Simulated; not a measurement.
# ZrB (Fm-3m): further runs

The runs below take ZrB through band structure, with PBE, LDA, PBEsol.

All numbers are computed with an electronic-structure code; they aren't measurements. Logs are shortened: lines on timing, memory, paths and dates and some standing lists are left out, and cuts for length are marked.

## 1. Starting point

Symmetry: Fm-3m, No. 225, cubic system. Conventional cell: a = 4.650 Å, b = 4.650 Å, c = 4.650 Å, α = 90.00°, β = 90.00°, γ = 90.00°. Around Zr (site symmetry m-3m) lie 6 B at 2.33 Å. B (site symmetry m-3m) is surrounded by 6 Zr at 2.33 Å.

## 2. Band structure, PBE

input.yaml reads:

```yaml
crystal:
  lattice:
    - [0.0, 2.325, 2.325]
    - [2.325, 0.0, 2.325]
    - [2.325, 2.325, 0.0]
  atoms:
    - { symbol: Zr, position: [0.0, 0.0, 0.0] }
    - { symbol: B, position: [0.5, 0.5, 0.5] }
kpoints:
  mp_grid: { grid: [10, 10, 10] }
  band_path:
    path:
      - [0.0, 0.0, 0.0]
      - [0.5, 0.0, 0.5]
      - [0.5, 0.25, 0.75]
      - [0.375, 0.375, 0.75]
      - [0.0, 0.0, 0.0]
      - [0.5, 0.5, 0.5]
      - [0.625, 0.25, 0.625]
      - [0.5, 0.25, 0.75]
    npoints: 10
scf:
  occupations: { method: fermi_dirac, width: 0.05 }
hamiltonian:
  xc: pbe
  pseudopotentials: { kind: all_electron, lapw: { basis_error: 0.001 } }
output:
  forces: true
  stress: true
  eigenvalues: true
```

Potentials or basis: all-electron LAPW, scalar-relativistic.

Launch:

```sh
$ dft run input.yaml --threads 1 --pin off --max-ram 3072MiB --backend cpu --events-out ev --progress --plain --runs-dir out
```

Log:

```text
Warning: RAYON_NUM_THREADS=1 ignored (pool sized by the plan → 1); use --threads N
LAPW: plane waves up to 8.025 Å⁻¹, error target 1.0e-3 eV per atom; small_component_spin mean_spin; B in spheres of 0.980 Å, 5 of its electrons in bands, Dirac shells []; Zr in spheres of 1.345 Å, 30 of its electrons in bands, Dirac shells [] (how accurate: hamiltonian.pseudopotentials.lapw.basis_error, Limitations)
Engine: dft, aarch64-unknown-linux-gnu
Pseudopotentials: kind: all_electron
Pseudopotential: Zr, LAPW, valence charge 30, lapw/all_electron/scalar/gaussian/Zr, Koelling and Harmon's equation, gaussian nucleus
Pseudopotential: B, LAPW, valence charge 5, lapw/all_electron/scalar/gaussian/B, Koelling and Harmon's equation, gaussian nucleus
Functional definition: PBE
  parameter kappa = 0.804
  parameter beta = 0.06672455060314922
  exchange = pbe_x(kappa = kappa, mu = beta*pi^2/3)
  correlation = pbe_c(beta = beta)
Crystal: 2 atoms, lattice volume = 25.136 Å³
Basis set: ecut = 245.39449777249902 eV, 229 PW (Γ), exchange–correlation at level 2
Bands: 22, of which v1, the nominal top of the filled ones, is band 18 counted from 1 (17 counted from 0)
Symmetry: 48 space group operations
Space group: Fm-3m (ITA 225), of the structure as read, at distance tolerance 2.9e-5 Å
k-points: 47 of 1000
Non-local potential: Zr, projectors of the file, none
Non-local potential: B, projectors of the file, none
Initial density: superposition of atomic densities (chi_scale 0.1, normalization cell, long waves kept (reshape's long-wave potential 0.00 eV rms))
Initial wavefunctions: plane waves of lowest kinetic energy (no species holds an atomic orbital)
Functional: x = pbe(κ = 0.804, μ = 0.2195149727645171), c = pbe(β = 0.06672455060314922)
iter 1 solved again at ethr=5.48e-3 eV; its pass at ethr=1.00e-1 eV (dr2=1.92e0 eV) is discarded
SCF iter   1: F=—  HF=-98604.422905 eV  |F-HF|=—  |Δ(HF+E_count)|=         —  Δρ=7.32e-2  dr2=1.92e0  ethr=5.48e-3  ⟨swp⟩=2.0  Hψ=6661  notcnv=0
preconditioner: auto → Kerker (q_TF=auto, 2.883 Å⁻¹)  [metal: Δε(μ)=0.047 eV  Ē_g=18.197 eV  σ=0.050 eV  W_gap=0.22  n_scr=14 (ndim 8)  ℏωp=26.7 eV  f_vac=0.000  D(μ)=1.13/eV (n_scr^D=14)]
SCF iter   2: F=—  HF=-98603.720431 eV  |F-HF|=—  |Δ(HF+E_count)|=   7.02e-1  Δρ=2.76e-2  dr2=2.81e-1  ethr=5.48e-3  ⟨swp⟩=2.8  Hψ=2887  notcnv=0
SCF iter   3: F=—  HF=-98603.676116 eV  |F-HF|=—  |Δ(HF+E_count)|=   4.43e-2  Δρ=1.43e-2  dr2=7.62e-2  ethr=8.04e-4  ⟨swp⟩=2.0  Hψ=3175  notcnv=0
iter 4 solved again at ethr=2.05e-6 eV; its pass at ethr=2.18e-4 eV (dr2=7.19e-4 eV) is discarded
SCF iter   4: F=—  HF=-98603.672635 eV  |F-HF|=—  |Δ(HF+E_count)|=         —  Δρ=1.93e-3  dr2=7.22e-4  ethr=2.05e-6  ⟨swp⟩=2.1  Hψ=5239  notcnv=0
the basis was enlarged: its passes take 142.0 KiB over the memory plan, 1 of 1 planned eigensolver slots
SCF iter   5: F=—  HF=-98603.671732 eV  |F-HF|=—  |Δ(HF+E_count)|=   9.02e-4  Δρ=1.06e-3  dr2=2.77e-4  ethr=2.05e-6  ⟨swp⟩=2.0  Hψ=2981  notcnv=0
SCF iter   6: F=—  HF=-98603.671727 eV  |F-HF|=—  |Δ(HF+E_count)|=   5.18e-6  Δρ=3.75e-4  dr2=4.82e-5  ethr=7.92e-7  ⟨swp⟩=2.0  Hψ=2981  notcnv=0
SCF iter   7: F=—  HF=-98603.671722 eV  |F-HF|=—  |Δ(HF+E_count)|=   5.35e-6  Δρ=5.73e-5  dr2=8.02e-7  ethr=1.38e-7  ⟨swp⟩=2.0  Hψ=2981  notcnv=0
SCF iter   8: F=—  HF=-98603.671722 eV  |F-HF|=—  |Δ(HF+E_count)|=   4.26e-8  Δρ=1.93e-5  dr2=1.06e-7  ethr=2.29e-9  ⟨swp⟩=2.0  Hψ=2982  notcnv=0
SCF iter   9: F=-98603.671722 eV  HF=-98603.671722 eV  |F-HF|=9.17e-10  |Δ(HF+E_count)|=   1.97e-8  Δρ=2.81e-6  dr2=1.16e-9  ethr=3.02e-10  ⟨swp⟩=2.9  Hψ=3086  notcnv=0
SCF 1 converged in 9 iterations: F = -98603.671722 eV  dr2 = 1.16e-9
NSCF: frozen V_eff on 71 k-points
SCF converged after 9 iterations
Free energy (F): -98603.671722 eV
Harris-Foulkes:  -98603.671722 eV  (|F-HF|=9.17e-10)
Internal energy: -98603.663037 eV  (E = F + TS)
E sigma→0 (E₀):  -98603.667379 eV
Entropy (-TS):   -0.008685 eV (-4.342 meV/atom)
Fermi energy:    16.279801 eV
--- Per-component energies (eV) ---
  E_band       = -4345.508771
  E_kinetic    = 101838.912546
  E_xc         = -3225.067453
  E_electrostatic = -197217.508130  (all electrons and nuclei)
  E_smearing   = -0.008685  (= −TS)
  E_closure    = 0.000000  (closes the sum)
  E_atoms      = -98589.298602  (free atoms, spherical and without spin; not in F)
  Σ components = -98603.671722   (vs F -98603.671722, Δ=0.00e0)
  Basis errors (estimates in eV, not in F): energy 3.9e-4 per atom: plane waves 3.5e-4 (1.9e-4 summed), levels above the bands 2.8e-36, relativity 3.0e-8, radial functions 4.1e-5, core shells 5.4e-13; eigenvalues (radial functions only) 3.9e-6; not estimated: angular momenta, meshes, grids; target (lapw.basis_error) 1.0e-3; muffin-tin radii B 0.980 Å, Zr 1.345 Å
--- Forces (eV/Å), atoms counted from 1 ---
  atom   1  Zr    -0.00000000     0.00000000     0.00000000
  atom   2  B      0.00000000    -0.00000000    -0.00000000
  max |Σ_I F_I| component: 1.18e-30 eV/Å
--- Stress (GPa, compression-positive) ---
       34.653009       0.000000       0.000000
        0.000000      34.653009       0.000000
        0.000000       0.000000      34.653009
  P = ⅓ Tr σ = 34.6530 GPa (346.530 kbar)
--- Band table (eV; the first three rows and the last of 47) ---
  k-point 0: bands = ["-380.0777", "-292.9595", "-292.9595", "-292.9595", "-155.2134", "-150.1216", "-150.1216", "-150.1216", "-150.1089", "-150.1089", "-30.4754", "-8.2227", "-8.2227", "-8.2227", "7.9574", "18.2124", "18.2124", "18.2124", "19.9892", "19.9892", "20.0960", "20.0960"]
  k-point 1: bands = ["-380.0777", "-292.9595", "-292.9595", "-292.9595", "-155.2134", "-150.1216", "-150.1216", "-150.1216", "-150.1089", "-150.1089", "-30.4641", "-8.3210", "-8.2318", "-8.2318", "8.2298", "17.4417", "17.9079", "17.9079", "18.8846", "18.8846", "20.4715", "22.0426"]
  k-point 2: bands = ["-380.0777", "-292.9595", "-292.9595", "-292.9595", "-155.2134", "-150.1216", "-150.1216", "-150.1216", "-150.1089", "-150.1089", "-30.4342", "-8.5705", "-8.2554", "-8.2554", "8.9792", "16.0915", "16.6909", "16.6909", "19.4003", "19.4003", "20.9463", "24.2936"]
  k-point 46: bands = ["-380.0777", "-292.9595", "-292.9595", "-292.9595", "-155.2134", "-150.1216", "-150.1216", "-150.1216", "-150.1089", "-150.1089", "-30.3142", "-8.9044", "-8.7417", "-8.5653", "10.6560", "15.2047", "15.4726", "15.5942", "20.7139", "22.1897", "23.2359", "24.4444"]
```

Run time: 11 s. Hardware: 1 thread of Arm Neoverse V1, shared host; peak memory 0.27 GiB.

Results:

```yaml
Free_energy: -98603.6717 eV
Pressure: 34.7 GPa
Band_gap_along_the_path: none (metal or under the smearing width)
```

Levels at the corners of the path, in eV from the Fermi level:
| point | band 15 | band 16 | band 17 | band 18 | band 19 | band 20 | band 21 | band 22 |
| --- | --- | --- | --- | --- | --- | --- | --- | --- |
| Γ | -8.32 | 1.93 | 1.93 | 1.93 | 3.71 | 3.71 | 3.82 | 3.82 |
| X | -6.49 | -1.11 | -0.29 | 2.55 | 2.55 | 5.48 | 6.95 | 6.95 |
| W | -5.50 | -0.96 | -0.96 | -0.96 | 5.20 | 5.20 | 6.96 | 8.36 |
| K | -5.66 | -1.73 | -0.71 | 0.28 | 3.22 | 6.06 | 7.29 | 9.25 |
| Γ | -8.32 | 1.93 | 1.93 | 1.93 | 3.71 | 3.71 | 3.82 | 3.82 |
| L | -4.18 | -3.61 | -1.41 | -1.41 | 5.78 | 5.78 | 7.38 | 8.26 |
| U | -5.66 | -1.73 | -0.71 | 0.28 | 3.22 | 6.06 | 7.29 | 9.25 |
| W | -5.50 | -0.96 | -0.96 | -0.96 | 5.20 | 5.20 | 6.96 | 8.36 |

Caveat: the pressure on the cell as given is tens of GPa.

## 3. Band structure, LDA

Edit input.yaml of step 2 so:

```diff
@@ -24,3 +24,3 @@
 hamiltonian:
-  xc: pbe
+  xc: lda
   pseudopotentials: { kind: all_electron, lapw: { basis_error: 0.001 } }
```

Potentials or basis: all-electron LAPW, scalar-relativistic.

Launch:

```sh
$ dft run input.yaml --threads 1 --pin off --max-ram 3072MiB --backend cpu --events-out ev --progress --plain --runs-dir out
```

Log:

```text
Warning: RAYON_NUM_THREADS=1 ignored (pool sized by the plan → 1); use --threads N
LAPW: plane waves up to 8.024 Å⁻¹, error target 1.0e-3 eV per atom; small_component_spin mean_spin; B in spheres of 0.987 Å, 5 of its electrons in bands, Dirac shells []; Zr in spheres of 1.338 Å, 30 of its electrons in bands, Dirac shells [] (how accurate: hamiltonian.pseudopotentials.lapw.basis_error, Limitations)
[... 4 set-up lines as earlier in the session ...]
Functional definition: SPW92
  exchange = slater_x
  correlation = pw_c
Crystal: 2 atoms, lattice volume = 25.136 Å³
Basis set: ecut = 245.31116559253965 eV, 229 PW (Γ), exchange–correlation at level 2
Bands: 22, of which v1, the nominal top of the filled ones, is band 18 counted from 1 (17 counted from 0)
[... 2 set-up lines as earlier in the session ...]
k-points: 47 of 1000
[... 3 set-up lines as earlier in the session ...]
[... 20 lines left out ...]
Internal energy: -98491.494832 eV  (E = F + TS)
E sigma→0 (E₀):  -98491.499034 eV
Entropy (-TS):   -0.008405 eV (-4.203 meV/atom)
Fermi energy:    16.018768 eV
--- Per-component energies (eV) ---
  E_band       = -4343.870307
  E_kinetic    = 101686.412747
  E_xc         = -3110.632868
  E_electrostatic = -197067.274711  (all electrons and nuclei)
  E_smearing   = -0.008405  (= −TS)
  E_closure    = 0.000000  (closes the sum)
  E_atoms      = -98475.398717  (free atoms, spherical and without spin; not in F)
  Σ components = -98491.503237   (vs F -98491.503237, Δ=0.00e0)
  Basis errors (estimates in eV, not in F): energy 3.9e-4 per atom: plane waves 3.6e-4 (2.0e-4 summed), levels above the bands 3.2e-36, relativity 5.4e-9, radial functions 3.3e-5, core shells 2.4e-12; eigenvalues (radial functions only) 3.8e-6; not estimated: angular momenta, meshes, grids; target (lapw.basis_error) 1.0e-3; muffin-tin radii B 0.987 Å, Zr 1.338 Å
--- Forces (eV/Å), atoms counted from 1 ---
  atom   1  Zr    -0.00000000     0.00000000     0.00000000
  atom   2  B      0.00000000    -0.00000000    -0.00000000
  max |Σ_I F_I| component: 9.86e-31 eV/Å
--- Stress (GPa, compression-positive) ---
       25.123327      -0.000000       0.000000
       -0.000000      25.123327       0.000000
        0.000000       0.000000      25.123327
  P = ⅓ Tr σ = 25.1233 GPa (251.233 kbar)
--- Band table (eV; the first three rows and the last of 47) ---
  k-point 0: bands = ["-379.0442", "-292.6386", "-292.6386", "-292.6386", "-153.2660", "-150.4572", "-150.4572", "-150.4572", "-150.4429", "-150.4429", "-30.6106", "-8.4035", "-8.4035", "-8.4035", "7.8006", "17.9109", "17.9109", "17.9109", "19.7240", "19.7240", "19.8271", "19.8271"]
  k-point 1: bands = ["-379.0442", "-292.6386", "-292.6386", "-292.6386", "-153.2660", "-150.4572", "-150.4572", "-150.4572", "-150.4429", "-150.4429", "-30.5991", "-8.5027", "-8.4127", "-8.4127", "8.0740", "17.1573", "17.6253", "17.6253", "18.6017", "18.6017", "20.2008", "21.7711"]
  k-point 2: bands = ["-379.0442", "-292.6386", "-292.6386", "-292.6386", "-153.2660", "-150.4572", "-150.4572", "-150.4572", "-150.4429", "-150.4429", "-30.5689", "-8.7545", "-8.4367", "-8.4367", "8.8248", "15.8342", "16.4231", "16.4231", "19.1045", "19.1045", "20.6823", "24.0162"]
  k-point 46: bands = ["-379.0442", "-292.6386", "-292.6386", "-292.6386", "-153.2660", "-150.4572", "-150.4572", "-150.4572", "-150.4429", "-150.4429", "-30.4474", "-9.0937", "-8.9290", "-8.7496", "10.5248", "14.9560", "15.2436", "15.3349", "20.4342", "21.8925", "22.9295", "24.1658"]
```

bands.tsv:

```text
# k_distance	band_0	band_1	band_2	band_3	band_4	band_5	band_6	band_7	band_8	band_9	band_10	band_11	band_12	band_13	band_14	band_15	band_16	band_17	band_18	band_19	band_20	band_21
[... 18 lines left out ...]
0.675611	-395.062944	-308.657410	-308.657410	-308.657410	-169.284759	-166.475961	-166.475960	-166.475960	-166.461708	-166.461707	-46.548487	-24.879835	-24.591807	-24.591807	-6.496763	-1.622746	0.077860	1.541560	1.541560	4.502427	6.656363	6.656363
[... 63 lines left out ...]
6.365352	-395.062944	-308.657410	-308.657410	-308.657410	-169.284759	-166.475960	-166.475960	-166.475958	-166.461707	-166.461707	-46.466242	-25.050850	-25.011292	-24.767349	-5.368113	-1.084969	-0.903444	-0.845802	4.977862	5.354469	6.918257	8.345544
6.413125	-395.062944	-308.657410	-308.657410	-308.657410	-169.284760	-166.475960	-166.475960	-166.475958	-166.461708	-166.461707	-46.466124	-25.030649	-25.030649	-24.769438	-5.363488	-0.964609	-0.941073	-0.941073	5.176470	5.176470	6.911917	8.334584
```

Run time: 12 s. Hardware: 1 thread of Arm Neoverse V1, shared host; peak memory 0.23 GiB.

Results:

```
Free energy             : -98491.5032 eV
Pressure                : 25.1 GPa
Band gap along the path : none (metal or under the smearing width)
```

Levels at the corners of the path, in eV from the Fermi level:
```csv
point,band 16,band 17,band 18,band 19,band 20,band 21
Γ,1.89,1.89,1.89,3.71,3.71,3.81
X,-1.13,-0.24,2.56,2.56,5.49,6.90
W,-0.96,-0.94,-0.94,5.18,5.18,6.91
K,-1.72,-0.67,0.29,3.20,6.01,7.25
Γ,1.89,1.89,1.89,3.71,3.71,3.81
L,-3.44,-1.41,-1.41,5.74,5.74,7.32
U,-1.72,-0.67,0.29,3.20,6.01,7.25
W,-0.96,-0.94,-0.94,5.18,5.18,6.91
```

(Continued in part 2 of 2.)
